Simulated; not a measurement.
# KAuF6: short molecular dynamics

The task here is to estimate one member of a computed series from the others.

Computed with an electronic-structure code (DFT PBEsol, scalar-relativistic, plane waves, PAW, unless a step's input says otherwise).

## The system as given

The structure is trigonal, space group R-3m (No. 166). The conventional cell has a = 7.496 Å, b = 7.496 Å, c = 7.315 Å, α = 90.00°, β = 90.00°, γ = 120.00°. K (site symmetry -3m) is surrounded by 12 F at 2.81 to 2.90 Å. Around Au (site symmetry -3m) lie 6 F at 1.89 Å. Around F (site symmetry m) lie 1 Au at 1.89 Å.

Structure file:

```
K Au F
1.0
     3.74800    2.16391    2.43833
    -3.74800    2.16391    2.43833
     0.00000   -4.32782    2.43833
K Au F
1 1 6
Direct
  0.50000 0.50000 0.50000
  0.00000 0.00000 0.00000
  0.27865 0.27865 0.94930
  0.94930 0.27865 0.27865
  0.27865 0.94930 0.27865
  0.05070 0.72135 0.72135
  0.72135 0.72135 0.05070
  0.72135 0.05070 0.72135
```

The structure comes from the Crystallography Open Database.

The first run:

The input, input.yaml:

```yaml
crystal:
  lattice:
    - [3.7480007736, 2.1639092556, 2.43833]
    - [-3.7480007736, 2.1639092556, 2.43833]
    - [0.0, -4.3278185112, 2.43833]
  atoms:
    - { symbol: K, position: [0.5, 0.5, 0.5] }
    - { symbol: Au, position: [0.0, 0.0, 0.0] }
    - { symbol: F, position: [0.27865, 0.27865, 0.9493] }
    - { symbol: F, position: [0.9493, 0.27865, 0.27865] }
    - { symbol: F, position: [0.27865, 0.9493, 0.27865] }
    - { symbol: F, position: [0.0507, 0.72135, 0.72135] }
    - { symbol: F, position: [0.72135, 0.72135, 0.0507] }
    - { symbol: F, position: [0.72135, 0.0507, 0.72135] }
basis:
  ecutwfc: 420
kpoints:
  mp_grid: { grid: [6, 6, 6] }
hamiltonian:
  xc: pbesol
scf:
  occupations: { method: gaussian, width: 0.1 }
output:
  forces: true
  stress: true
  eigenvalues: true
```

Run with:

```
$ dft run input.yaml --threads 4 --pin off --max-ram 5120MiB --backend cpu --events-out ev --progress --plain --runs-dir out
```

Among the steps run: Quick check of gap, pressure and forces; The perfect supercell on the trajectory's mesh; Dynamics at 800 K.

One table of the session follows, with a row left open; its other results are not shown here.

It belongs to the step «Traces and frames». Pair distribution functions g(r) over the second half, up to half the cell's height:

```
r (Å)  F-K
 1.75  0.0
 1.85  0.0
 1.95  0.0
 2.05  0.0
 2.15  0.0
 2.25  0.0
 2.35  0.0
 2.45  1.4
 2.55  3.2
 2.65  2.5
 2.75    ?
 2.85  1.9
```

Estimate the missing values for r (Å) = 2.75.

Worked estimate for «F-K». A straight line through the neighbours (2.65, 2.5) and (2.85, 1.9) gives 2.5 + (1.9 − 2.5) × (2.75 − 2.65) / (2.85 − 2.65) = 2.2; a parabola fitted to 3 rows on both sides gives 2.1.

As computed: F-K: 3.3. In «F-K» the line misses by -1.1 and the parabola by -1.2. Between these rows the values bend or scatter more than so simple an estimate can follow.

Limits of these values: Runs this short are not equilibrated, so the means are rough. Warnings in the runs' records: stress scf threshold loose, symmetry auto disabled.

Wall-clock times, where recorded: PBEsol single point (2 runs, 8 to 16 atoms), 4.6 to 4.8 s each; PBEsol dynamics run (16 atoms), 2.9 min. They ran on 4 threads of Arm Neoverse N1. Each time covers all that its run computed. The hosts were shared, and the program was a development build.
